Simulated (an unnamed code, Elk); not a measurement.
## Where the states of KCl lie

```
CELL_PARAMETERS angstrom
0.00000 3.15610 3.15610
3.15610 0.00000 3.15610
3.15610 3.15610 0.00000
ATOMIC_POSITIONS crystal
K 0.00000 0.00000 0.00000
Cl 0.50000 0.50000 0.50000
```

The structure is an experimental refinement, used without relaxation.

Theory: DFT, PBE, all-electron APW+lo, Dirac cores, scalar-relativistic bands (Elk 11.2.3 with local patches).

Sampling and basis: a Γ-centred 7×7×7 k mesh, Fermi–Dirac smearing of 0.0272 eV, R·Kmax = 8 on the mean sphere radius, lmax = 10, no spin polarisation; local orbitals for empty d or f shells were added to the species files; the unnamed code's LAPW agrees with Elk's plain run of this crystal within 0.15 eV in the gap (where the two part, Elk's levels and gaps are left out).

States per eV and cell, averaged over 0.4 eV, from -12.5 to 7.0 eV, with energies (bin centres) from the valence-band top; empty bins are left out. The partial columns, the largest 4 alone, are parts inside the muffin-tin spheres by angular momentum, or the part between the spheres (interstitial), summed over atoms of an element.

```tsv
E (eV)	total	K p	Cl p	interstitial	Cl s
-12.4	2.08	0.17	0.00	0.33	1.58
-12.0	3.11	0.23	0.00	0.49	2.38
-10.9	8.08	7.32	0.01	0.60	0.14
-10.5	7.41	6.57	0.01	0.53	0.30
-10.1	0.07	0.06	0.00	0.00	0.01
-1.2	0.18	0.00	0.11	0.07	0.00
-0.8	3.01	0.03	1.86	1.08	0.00
-0.5	7.66	0.08	5.12	2.40	0.00
-0.1	4.66	0.05	3.21	1.38	0.00
0.3	0.05	0.00	0.03	0.01	0.00
5.3	0.02	0.00	0.00	0.02	0.00
5.7	0.10	0.00	0.00	0.08	0.01
6.1	0.18	0.00	0.01	0.14	0.01
6.5	0.33	0.01	0.02	0.25	0.02
6.9	0.88	0.01	0.04	0.66	0.03
```

(1) Which of the resolved shells contributes most in the top eV of the valence band?

Results:

(1) Cl p, with 66 % of all states there; K p follows with 1 %.

Wall-clock with 2 atoms in the input: unnamed code, 11 s on one thread of Intel Xeon Platinum 8488C (Sapphire Rapids). The hosts were shared, and the unnamed code was a development build.
